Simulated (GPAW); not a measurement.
Input of a GPAW 26.7.0 run:

Contents of run.py:

```python
from ase import Atoms
from ase.eos import EquationOfState
from ase.io import Trajectory
from ase.units import GPa
from gpaw import GPAW, PW

atoms = Atoms(['Ta', 'Ru'],
              cell=[[3.187, 0.0, 0.0],
                    [0.0, 3.187, 0.0],
                    [0.0, 0.0, 3.187]],
              scaled_positions=[[0.5, 0.5, 0.5],
                                [0.0, 0.0, 0.0]],
              pbc=True)

traj = Trajectory('eos.traj', 'w')
volumes, energies = [], []
for x in [0.94, 0.96, 0.98, 1.0, 1.02, 1.04, 1.06]:
    a = atoms.copy()
    a.set_cell(atoms.cell * x**(1 / 3), scale_atoms=True)
    calc = GPAW(mode=PW(600),
                xc='MGGA_X_R2SCAN+MGGA_C_R2SCAN',
                kpts={'size': (8, 8, 8), 'gamma': True},
                occupations={'name': 'fermi-dirac', 'width': 0.05},
                nbands=28,
                convergence={'density': 1e-05, 'energy': 1e-05},
                maxiter=150,
                txt=f'eos-{x:.2f}.txt')
    a.calc = calc
    energies.append(a.get_potential_energy(force_consistent=True))
    volumes.append(a.get_volume())
    p = -a.get_stress()[:3].mean() / GPa
    calc.write(f'eos-{x:.2f}.gpw')
    traj.write(a)
    print(f'{x:.2f} {volumes[-1]:10.4f} A^3 {energies[-1]:14.6f} eV {p:9.3f} GPa', flush=True)

v0, e0, B = EquationOfState(volumes, energies, eos='birchmurnaghan').fit()
print(f'V0 = {v0:.4f} A^3, E0 = {e0:.6f} eV, B0 = {B / GPa:.2f} GPa')
```

Potentials or basis: GPAW PAW data sets (gpaw-data 1.2.1), pw.

The run is started by

```console
$ OMP_NUM_THREADS=1 python run.py
```

Question: Estimate the equilibrium volume.

Answer: 15.82 Å³/atom (rough: see the caveat).

Question: What does it give for the bulk modulus?

Answer: 264 GPa (rough).

Energy against volume, from the lowest point:
| volume (Å³/atom) | energy (meV/atom) |
| --- | --- |
| 15.214 | 20.44 |
| 15.538 | 4.21 |
| 15.861 | 0.00 |
| 16.185 | 6.46 |
| 16.509 | 22.76 |
| 16.833 | 47.80 |
| 17.156 | 80.66 |

Caveat: the PAW data sets were made with another functional, which shifts forces and pressure a little. Spin-orbit coupling is left out, which matters for the levels of Ta.

Time and hardware: the r2SCAN equation of state behind this (2 atoms in its input) took 5.2 min of wall time on one thread of Arm Neoverse V2. The host was shared with other jobs, which can slow a run.
